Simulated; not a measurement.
Gd: the effect of target pressure

Gd:

```xyz
1
Lattice="-2.0250 2.0250 2.0250 2.0250 -2.0250 2.0250 2.0250 2.0250 -2.0250" Properties=species:S:1:pos:R:3 pbc="T T T"
Gd    0.0000    0.0000    0.0000
```

This isn't the form of Gd at room conditions, which is hcp.

Alike in all runs:

```yaml
Program: an electronic-structure code
Task: relaxation of cell and atoms
Functional: r2SCAN
Potentials_or_basis: built-in PAW
Cutoff: "500 eV (not typed: the program's choice for these potentials)"
k_mesh: 9 × 9 × 9
Occupations: fermi-dirac, width 0.05 eV
Spin: collinear spin, ferromagnetic start
Starting_moments: "[7.0] μB"
```

Each run relaxes the cell or the atoms first.

```tsv
target pressure	relaxed volume (Å³/atom)	moment (μB)
0 GPa	?	?
2 GPa	31.76	7.98
5 GPa	29.64	7.97
10 GPa	27.03	7.93
20 GPa	23.60	7.86
30 GPa	21.20	7.80
```

Problem. What does the run with target pressure 0 GPa give?

Solution. Relaxed volume 33.59 Å³/atom; moment 8.01 μB.

Worked out: In Murnaghan's law V^(-B') rises as a straight line in P. The other rows fit best with B' = 2.4, V0 = 33.41 Å³/atom and B0 = 37 GPa, which gives 33.41 Å³/atom at 0 GPa, against the run's 33.59. A straight line through the other rows of the moment, of slope -0.00664 μB per GPa, extrapolates to 8.00 μB, against the run's 8.01.

Caveats: the magnetic or orbital state may not be the lowest; the plane-wave basis is chosen anew once the cell has moved, so the energies of steps on either side of that aren't comparable; the PAW data sets come from PBE, with cores solved anew for the run's functional, which leaves a small shift of forces and pressure; the volume moved by over 15 % (some runs).

Cost: 6 timed runs behind this (r2SCAN cell relaxation) took 18 to 36 s of wall time each (median 24 s), on 2 threads of Intel Xeon Platinum 8259CL (Skylake/Cascade Lake). Launch command: `dft run input.yaml --threads 2 --pin off --max-ram 5632MiB --backend cpu --events-out ev --progress --plain --runs-dir out`. The hosts were shared, and the program was a development build.
